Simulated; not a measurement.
The system is As2Ru (Anduoite).

```
Ru As
1.0
     5.42790    0.00000    0.00000
     0.00000    6.18340    0.00000
     0.00000    0.00000    2.96850
Ru As
2 4
Direct
  0.50000 0.50000 0.50000
  0.00000 0.00000 0.00000
  0.33000 0.86660 0.50000
  0.67000 0.13340 0.50000
  0.83000 0.63340 0.00000
  0.17000 0.36660 0.00000
```

Base run:

* Program: an electronic-structure code
* Functional: HSE06
* Potentials or basis: built-in PAW
* Cutoff: 420 eV (not typed: the program's choice for these potentials)
* k mesh: 4 × 4 × 6
* Occupations: fermi-dirac, width 0.05 eV
* Spin: no spin polarisation

Its results: band gap on the k mesh 1.21 eV, indirect (least direct gap 1.92 eV); pressure -1.0 GPa; largest force 0.082 eV/Å.

Q: The run is repeated on the same cell with these changes: functional from HSE06 to PBE0. What comes out?

A: Band gap on the k mesh 1.86 eV, indirect (least direct gap 2.63 eV); pressure -1.0 GPa; largest force 0.087 eV/Å.

Caveats: the k mesh misses the band edges, so the gap on the mesh is wider than the one along the path; the PAW data sets come from PBE, with cores solved anew for the run's functional, which leaves a small shift of forces and pressure; the thresholds are loose for stress.

Wall times with 6 atoms in the input: HSE06 band structure, 3.5 min; PBE0 band structure, 3.5 min. They ran on one NVIDIA H100 GPU, with 2 threads of AMD EPYC 7R13 (Zen 3). The times give a sense of scale, and aren't a controlled comparison. The hosts were shared, and the program was a development build.
